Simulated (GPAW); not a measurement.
# HgSe (F-43m) in GPAW: a series of runs

The runs below take HgSe through band structure, equation of state, with vdW-DF, TPSS+D4, PBE.

All numbers are computed with GPAW 26.7.0; they aren't measurements. Logs are shortened: lines on timing, memory, paths and dates and some standing lists are left out, and cuts for length are marked. The log counts tension as positive stress, the text compression.

### Step 1. Starting point

Symmetry: F-43m, No. 216, cubic system. Conventional cell: a = 6.078 Å, b = 6.078 Å, c = 6.078 Å, α = 90.00°, β = 90.00°, γ = 90.00°. Around Hg (site symmetry -43m) lie 4 Se at 2.63 Å. Se (site symmetry -43m) has 4 Hg at 2.63 Å as nearest neighbours.

### Step 2. Band structure, vdW-DF, spin-orbit coupling, no magnetisation

run.py reads:

```python
import numpy as np
from ase.dft.bandgap import bandgap
from ase.io import read, write
from gpaw import GPAW, PW
from gpaw.spinorbit import soc_eigenstates

atoms = read('HgSe.xyz')

calc = GPAW(mode=PW(600),
            xc={'name': 'vdW-DF', 'backend': 'libvdwxc'},
            kpts={'size': (6, 6, 6), 'gamma': True},
            occupations={'name': 'fermi-dirac', 'width': 0.05},
            nbands=18,
            convergence={'density': 1e-05, 'energy': 1e-05},
            maxiter=150,
            txt='gpaw.txt')
atoms.calc = calc
energy = atoms.get_potential_energy()
forces = atoms.get_forces()
calc.write('gs.gpw')
write('result.traj', atoms)
print(f'Energy: {energy:.6f} eV')
print('Forces (eV/A):')
print(forces.round(4))
print('Fermi level:', round(calc.get_fermi_level(), 4), 'eV')
print(f'Gap: {bandgap(calc)[0]:.4f} eV, direct: {bandgap(calc, direct=True)[0]:.4f} eV')

path = atoms.cell.bandpath('GXWKGLUWLK,UX', npoints=100, eps=1e-4)
bs_calc = calc.fixed_density(kpts=path, symmetry='off', nbands=30,
                             convergence={'bands': 'CBM+6.0', 'eigenstates': 1e-6}, txt='bands.txt')
bs = bs_calc.band_structure()
bs.write('bs.json')
print(f'Gap on the path: {bandgap(bs_calc)[0]:.4f} eV')

soc = soc_eigenstates(bs_calc, theta=54.7, phi=45)
np.savetxt('soc_bands.dat', soc.eigenvalues(), fmt='%.4f')
mesh = soc_eigenstates('gs.gpw', theta=54.7, phi=45)
np.savetxt('soc_mesh.dat', mesh.eigenvalues(), fmt='%.4f')
print('Fermi level with spin-orbit coupling:', round(mesh.fermi_level, 4), 'eV')
```

HgSe.xyz reads:

```xyz
2
Lattice="0.0000000000 3.0390000000 3.0390000000 3.0390000000 0.0000000000 3.0390000000 3.0390000000 3.0390000000 0.0000000000" Properties=species:S:1:pos:R:3 pbc="T T T"
Hg     0.0000000000      0.0000000000      0.0000000000
Se     4.5585000000      4.5585000000      4.5585000000
```

Potentials or basis: GPAW PAW data sets (gpaw-data 1.2.1), pw.

Command:

```
> OMP_NUM_THREADS=1 python run.py
```

gpaw.txt:

```text
__  _  _
 | _ |_)|_||  |
 |__||  | ||/\| - 26.7.0

Input parameters:
  mode=PW(ecut=600.0),
  convergence={'density': 1e-05, 'energy': 1e-05},
  kpts=MonkhorstPack(size=(6, 6, 6), gamma=True),
  maxiter=150,
  nbands=18,
  occupations=Occupations(name='fermi-dirac', width=0.05),
  xc=XC(name='vdW-DF', backend='libvdwxc')

Diagonalizing LCAO Hamiltonian
Converting LCAO to pw mode

                     Se

       Hg

Atoms  # Å, Bohr magnetons
|   | symbol |        x |        y |        z |    initial magnetic moments |
|---|--------|----------|----------|----------|-----------------------------|
| 0 |     Hg | 0.000000 | 0.000000 | 0.000000 | ( 0.0000,  0.0000,  0.0000) |
| 1 |     Se | 4.558500 | 4.558500 | 4.558500 | ( 0.0000,  0.0000,  0.0000) |

Unit cell  # Å
| periodic |        x |        y |        z |  lengths |    angles |
|----------|----------|----------|----------|----------|-----------|
|      yes | 0.000000 | 3.039000 | 3.039000 | 4.297795 | 60.000000 |
|      yes | 3.039000 | 0.000000 | 3.039000 | 4.297795 | 60.000000 |
|      yes | 3.039000 | 3.039000 | 0.000000 | 4.297795 | 60.000000 |

Number of symmetries: 24
Symmetry operations  # r_c * U_cc + t_c -> r_c
|    | kind |            matrix            |
|----|------|------------------------------|
|  0 |  E   |  1, 0, 0,  0, 1, 0,  0, 0, 1 |
|  1 |  σ   |  1, 0, 0,  0, 0, 1,  0, 1, 0 |
|  2 |  σ   |  1, 0,-1,  0, 1,-1,  0, 0,-1 |
|  3 |  C3  |  1, 0,-1,  0, 0,-1,  0, 1,-1 |
|  4 |  C3  |  1,-1, 0,  0,-1, 1,  0,-1, 0 |
|  5 |  σ   |  1,-1, 0,  0,-1, 0,  0,-1, 1 |
|  6 |  σ   |  0, 1, 0,  1, 0, 0,  0, 0, 1 |
|  7 |  C3  |  0, 1, 0,  0, 0, 1,  1, 0, 0 |
|  8 |  C2  |  0, 1,-1,  1, 0,-1,  0, 0,-1 |
|  9 |  S4  |  0, 1,-1,  0, 0,-1,  1, 0,-1 |
| 10 |  C3  |  0, 0, 1,  1, 0, 0,  0, 1, 0 |
| 11 |  σ   |  0, 0, 1,  0, 1, 0,  1, 0, 0 |
| 12 |  S4  |  0, 0,-1,  1, 0,-1,  0, 1,-1 |
| 13 |  C3  |  0, 0,-1,  0, 1,-1,  1, 0,-1 |
| 14 |  S4  |  0,-1, 1,  1,-1, 0,  0,-1, 0 |
| 15 |  C2  |  0,-1, 1,  0,-1, 0,  1,-1, 0 |
| 16 |  C3  |  0,-1, 0,  1,-1, 0,  0,-1, 1 |
| 17 |  S4  |  0,-1, 0,  0,-1, 1,  1,-1, 0 |
| 18 |  S4  | -1, 1, 0, -1, 0, 1, -1, 0, 0 |
| 19 |  C3  | -1, 1, 0, -1, 0, 0, -1, 0, 1 |
| 20 |  C3  | -1, 0, 1, -1, 1, 0, -1, 0, 0 |
| 21 |  S4  | -1, 0, 1, -1, 0, 0, -1, 1, 0 |
| 22 |  σ   | -1, 0, 0, -1, 1, 0, -1, 0, 1 |
| 23 |  C2  | -1, 0, 0, -1, 0, 1, -1, 1, 0 |

BZ-sampling:
  Number of BZ points: 216
  Number of IBZ points: 16

  Monkhorst-Pack size: [6, 6, 6]
  Monkhorst-Pack shift: [0.08333333333333333, 0.08333333333333333, 0.08333333333333333]

K-points  # in reciprocal-cell coordinates
|     |                                coordinates |     weight |
|-----|--------------------------------------------|------------|
|   0 | (  0.00000000,   0.00000000,   0.00000000) | 0.00462963 |
|   1 | (  0.16666667,   0.16666667,   0.00000000) | 0.02777778 |
|   2 | (  0.16666667,   0.16666667,   0.16666667) | 0.03703704 |
|   3 | (  0.33333333,   0.16666667,   0.16666667) | 0.05555556 |
|   4 | (  0.33333333,   0.33333333,  -0.33333333) | 0.05555556 |
|   5 | (  0.33333333,   0.33333333,   0.00000000) | 0.02777778 |
|   6 | (  0.33333333,   0.33333333,   0.16666667) | 0.11111111 |
|   7 | (  0.33333333,   0.33333333,   0.33333333) | 0.03703704 |
|   8 | (  0.50000000,   0.33333333,  -0.33333333) | 0.11111111 |
|   9 | (  0.50000000,   0.33333333,  -0.16666667) | 0.05555556 |
| ... |                                            |            |
|  15 | (  0.50000000,   0.50000000,   0.50000000) | 0.01851852 |

Plane wave coefficients: 1895
Cutoff: 600.0 eV

Spin-components: 1 (collinear spins)
Bands:           18
Projectors:      11
Spin-degeneracy: 2
Datatype:        complex128

Density:
  Valence electrons: 24.0
  Components: 1
  Grid points: [25 25 25]
  Charge: 0.0  # |e|

Potential:
  Grid points: [25 25 25]

species:
  Hg:
    name:    Mercury
    Z:       80.0
    valence: 18
    core:    62
    charge:  0.0  # [|e|]
    compensation charges:
      type: gauss
      rc: 0.41  # [Å]
      lmax: 2
    cutoffs:
      filter: 2.17  # [Å]
      core: 2.06  # [Å]
    projectors
    | kind |    occ | energy [eV] | rcut [Å] |
    |------|--------|-------------|----------|
    |   6s |  2.000 |      -6.686 |    1.307 |
    |   5p |  6.000 |     -66.502 |    1.291 |
    |   6p |  0.000 |      -1.016 |    1.291 |
    |   5d | 10.000 |      -9.835 |    1.302 |
    |    s |        |      20.525 |    1.307 |
    |    d |        |      17.376 |    1.302 |

    Using partial waves for Hg as LCAO basis

  Se:
    name:    Selenium
    Z:       34.0
    valence: 6
    core:    28
    charge:  0.0  # [|e|]
    compensation charges:
      type: gauss
      rc: 0.27  # [Å]
      lmax: 2
    cutoffs:
      filter: 1.77  # [Å]
      core: 2.67  # [Å]
    projectors
    | kind |    occ | energy [eV] | rcut [Å] |
    |------|--------|-------------|----------|
    |   4s |  2.000 |     -17.218 |    0.847 |
    |   4p |  4.000 |      -6.473 |    1.005 |
    |    s |        |       9.994 |    0.847 |
    |    p |        |      20.738 |    1.005 |
    |    d |        |       0.000 |    0.847 |

    Using partial waves for Se as LCAO basis

Reference energy: -599274.620079  # eV

eigensolver:
  PPCG
  Converge bands: occupied
  niter=2

density mixing:
  MSR1-Mixer
  Pratt-step length: 0.05
  Maximum mixing coefficient: 0.75
  Old densities: 10
  SVD Regularization: 0.005
  Good broyden scale: 1.0
  Trust region scale: 1.0
  Backstep threshold: 4.0
  History deletion threshold: 6.0
  Fourier metric: weight=20.0, sigma=0.015

occupation numbers:
  Fermi-Dirac:
    width: 0.0500  # eV

poisson solver:
  ecut: 4800.0  # eV

xc functional:
  name: vdW-DF with libvdwxc
  Mode: serial
  Semilocal: GGA_X_PBE_R+LDA_C_PW with 2 nearest neighbor stencil
  Local blocksize: 50 x 50 x 50
  PAW datasets: revPBE

convergence criteria:
- Maximum integral of absolute [dens]ity change: 1e-05 electrons / valence electron
- Maximum [total energy] change in last 3 cyles: 1e-05 eV / valence electron
- Maximum integral of absolute [eigenst]ate change: 4e-08 eV^2 / valence electron
maximum number of iterations: 150

SCF iterations
|iter     | |      energy | eigst |  dens |
|---------|-|-------------|-------|-------|
|iter:   1| | -135.073983 | -0.18 |       |
|iter:   2| | -135.017827 | -2.14 | -1.33 |
|iter:   3| | -134.902063 | -1.54 | -1.38 |
|iter:   4| | -134.918450 | -2.87 | -1.97 |
|iter:   5| | -134.921479 | -3.39 | -2.40 |
|iter:   6| | -134.921599 | -4.86 | -3.16 |
|iter:   7| | -134.921606c| -5.91 | -3.71 |
|iter:   8| | -134.921606c| -7.28 | -4.49 |
|iter:   9| | -134.921606c| -7.72c| -5.21c|

Converged in 9 steps
Energy contributions relative to reference atoms: (reference = -599274.620079)

Energy contributions:
  Kinetic:          50.979253
  Coulomb:         -43.860939
  Zero:             -2.417264
  External:          0.000000
  Xc:             -139.622152
  Entropy:          -0.001008
  Spinorbit:         0.000000
  ----------------------------
  Free energy:    -134.922110
  Extrapolated:   -134.921606

dipole moment: (-17.338732, -17.338732, -17.338732)  # |e|*Ang

Fermi level: 4.531
Eigenvalues  # (at kpt = [0.000, 0.000, 0.000])
| band index |      eig [eV] | occ [0-2] |
|------------|---------------|-----------|
|          0 |       -58.697 |     2.000 |
|        ... |               |           |
|          5 |        -2.829 |     2.000 |
|          6 |        -2.829 |     2.000 |
|          7 |        -2.140 |     2.000 |
|          8 |        -2.140 |     2.000 |
|          9 |         3.757 |     2.000 |
|         10 |         4.493 |     1.362 |
|         11 |         4.493 |     1.362 |
|         12 |         4.493 |     1.362 |
|         13 |        10.121 |     0.000 |
|         14 |        10.121 |     0.000 |
|         15 |        10.121 |     0.000 |
|         16 |        13.308 |     0.000 |
|         17 |        15.902 |     0.000 |

No gap
No difference between direct/indirect transitions

Forces  # eV/Ang
|        x |       y |        z |
|----------|---------|----------|
|  0.00000 | 0.00000 | -0.00000 |  # Hg   0
| -0.00000 | 0.00000 | -0.00000 |  # Se   1

# Writing to gs.gpw (mode='')
```

It took 42 s on 1 thread of Intel Xeon Platinum 8488C (Sapphire Rapids), shared host; peak memory 0.36 GiB.

What came out:

```yaml
Free_energy: -134.9221 eV
Band_gap_along_the_path: none (metal or under the smearing width)
```

Levels at the corners of the path, in eV from the Fermi level:
| point | band 20 | band 21 | band 22 | band 23 | band 24 | band 25 | band 26 | band 27 | band 28 | band 29 |
| --- | --- | --- | --- | --- | --- | --- | --- | --- | --- | --- |
| Γ | -0.86 | -0.26 | -0.26 | -0.01 | -0.01 | -0.01 | -0.01 | 4.53 | 4.53 | 6.11 |
| X | -5.01 | -2.39 | -2.39 | -2.34 | -2.34 | 2.81 | 2.81 | 3.02 | 3.02 | 8.44 |
| W | -5.14 | -2.96 | -2.62 | -2.54 | -2.41 | 3.54 | 3.74 | 5.03 | 5.15 | 5.67 |
| K | -5.08 | -3.05 | -2.83 | -1.99 | -1.90 | 2.91 | 3.00 | 4.46 | 4.47 | 7.72 |
| Γ | -0.86 | -0.26 | -0.26 | -0.01 | -0.01 | -0.01 | -0.01 | 4.53 | 4.53 | 6.11 |
| L | -5.48 | -1.16 | -1.16 | -0.94 | -0.94 | 1.17 | 1.17 | 5.90 | 5.90 | 6.59 |
| U | -5.08 | -3.05 | -2.83 | -1.99 | -1.90 | 2.91 | 3.00 | 4.46 | 4.47 | 7.72 |
| W | -5.14 | -2.96 | -2.62 | -2.54 | -2.41 | 3.54 | 3.74 | 5.03 | 5.15 | 5.67 |
| L | -5.48 | -1.16 | -1.16 | -0.94 | -0.94 | 1.17 | 1.17 | 5.90 | 5.90 | 6.59 |
| K | -5.08 | -3.05 | -2.83 | -1.99 | -1.90 | 2.91 | 3.00 | 4.46 | 4.47 | 7.72 |
| U | -5.08 | -3.05 | -2.83 | -1.99 | -1.90 | 2.91 | 3.00 | 4.46 | 4.47 | 7.72 |
| X | -5.01 | -2.39 | -2.39 | -2.34 | -2.34 | 2.81 | 2.81 | 3.02 | 3.02 | 8.44 |

Caveat: spin-orbit coupling was added after a scalar SCF, so levels and gaps hold it while energy, forces, pressure and moments don't; this program's spin-orbit splittings come out too wide for heavy elements; the PAW data sets were made with another functional, which shifts forces and pressure a little.

### Step 3. Equation of state, TPSS+D4

run.py reads:

```python
from ase.calculators.mixing import SumCalculator
from ase.eos import EquationOfState
from ase.io import Trajectory, read
from ase.units import GPa
from dftd4.ase import DFTD4
from gpaw import GPAW, PW

atoms = read('HgSe.cif')

traj = Trajectory('eos.traj', 'w')
volumes, energies = [], []
for x in [0.94, 0.96, 0.98, 1.0, 1.02, 1.04, 1.06]:
    a = atoms.copy()
    a.set_cell(atoms.cell * x**(1 / 3), scale_atoms=True)
    calc = GPAW(mode=PW(600),
                xc='MGGA_X_TPSS+MGGA_C_TPSS',
                kpts={'size': (6, 6, 6), 'gamma': True},
                occupations={'name': 'fermi-dirac', 'width': 0.05},
                nbands=18,
                convergence={'density': 1e-05, 'energy': 1e-05},
                maxiter=150,
                txt=f'eos-{x:.2f}.txt')
    a.calc = SumCalculator([calc, DFTD4(method='tpss')])
    energies.append(a.get_potential_energy())
    volumes.append(a.get_volume())
    p = -a.get_stress()[:3].mean() / GPa
    calc.write(f'eos-{x:.2f}.gpw')
    traj.write(a)
    print(f'{x:.2f} {volumes[-1]:10.4f} A^3 {energies[-1]:14.6f} eV {p:9.3f} GPa', flush=True)

v0, e0, B = EquationOfState(volumes, energies, eos='birchmurnaghan').fit()
print(f'V0 = {v0:.4f} A^3, E0 = {e0:.6f} eV, B0 = {B / GPa:.2f} GPa')
```

HgSe.cif reads:

```cif
data_HgSe
_cell_length_a 4.29779502
_cell_length_b 4.29779502
_cell_length_c 4.29779502
_cell_angle_alpha 60.00000000
_cell_angle_beta 60.00000000
_cell_angle_gamma 60.00000000
_space_group_name_H-M_alt 'P1'
_space_group_name_Hall 'P 1'
_space_group_IT_number 1
loop_
_space_group_symop_operation_xyz
'x,y,z'
loop_
_atom_site_label
_atom_site_type_symbol
_atom_site_symmetry_multiplicity
_atom_site_Wyckoff_symbol
_atom_site_fract_x
_atom_site_fract_y
_atom_site_fract_z
_atom_site_occupancy
Hg1 Hg 1 a 0.0000000000 0.0000000000 0.0000000000 1
Se1 Se 1 a 0.7500000000 0.7500000000 0.7500000000 1
```

Potentials or basis: GPAW PAW data sets (gpaw-data 1.2.1), pw.

Command:

```
> OMP_NUM_THREADS=1 python run.py
```

Wall time 4.3 min (1 thread of Intel Xeon Platinum 8488C (Sapphire Rapids), shared host); peak memory 0.97 GiB.

The run converged. Its results:

```
Equilibrium volume : 29.01 Å³/atom (rough: see the caveat)
Bulk modulus       : 51 GPa (rough)
```

Energy against volume, from the lowest point:
```csv
volume (Å³/atom),energy (meV/atom)
26.383,46.04
26.944,27.17
27.505,13.81
28.067,5.10
28.628,0.67
29.189,0.00
29.751,2.74
```

Caveat: the PAW data sets were made with another functional, which shifts forces and pressure a little.

[end of part 1 of 2]
